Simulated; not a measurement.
Vibrational response of WO3 at 8 GPa

Computed with an electronic-structure code, DFT PBEsol, scalar-relativistic, plane waves, PAW. Plane waves to 420 eV; Γ-centred k mesh 10×10×10; fixed occupations. No spin polarisation. Phonons by linear response, acoustic sum rule imposed.

The cell, relaxed at 8 GPa:
```
CELL_PARAMETERS angstrom
3.76126 0.00000 0.00000
0.00000 3.76126 0.00000
0.00000 0.00000 3.76126
ATOMIC_POSITIONS crystal
W 0.00000 0.00000 0.00000
O 0.00000 0.00000 0.50000
O 0.00000 0.50000 0.00000
O 0.50000 0.00000 0.00000
```

Spin–orbit coupling is left out, which matters for heavy elements. Other phases may be more stable at this pressure. The run warned that the force constants aren't converged on this k mesh, so the frequencies and all that is formed from them are rough. The bands were filled as in an insulator; under compression the gap may have closed between mesh points.

Optical modes at Γ (transverse, no macroscopic field); i marks an imaginary frequency:
```json
{"frequency (meV)": "30.8i", "degeneracy": "3", "IR intensity of the level ((D/Å)²/amu)": "292.47"}
{"frequency (meV)": "24.6", "degeneracy": "3", "IR intensity of the level ((D/Å)²/amu)": "0.00"}
{"frequency (meV)": "77.0", "degeneracy": "3", "IR intensity of the level ((D/Å)²/amu)": "197.23"}
```

3 of the 9 optical modes are unstable, so the structure is a saddle point of the energy and would distort without enlarging its cell.

```
Electronic dielectric constant ε∞ (principal values) : 8.96
Refractive index √ε∞, mean                           : 2.99
Kohn–Sham gap on the mesh                            : 0.62 eV
Cost                                                 : 2.9 min on 1 thread of AMD EPYC 7R43 64-Core Processor (Zen 3) (shared host), peak memory 1.4 GiB
```

Born effective charges (e):
```csv
atom,Z*xx,Z*yy,Z*zz,mean
W (atom 1),13.12,13.12,13.12,13.12
O (atom 2),-1.76,-1.76,-9.59,-4.37
```

This form isn't the usual stable structure of the compound at low pressure.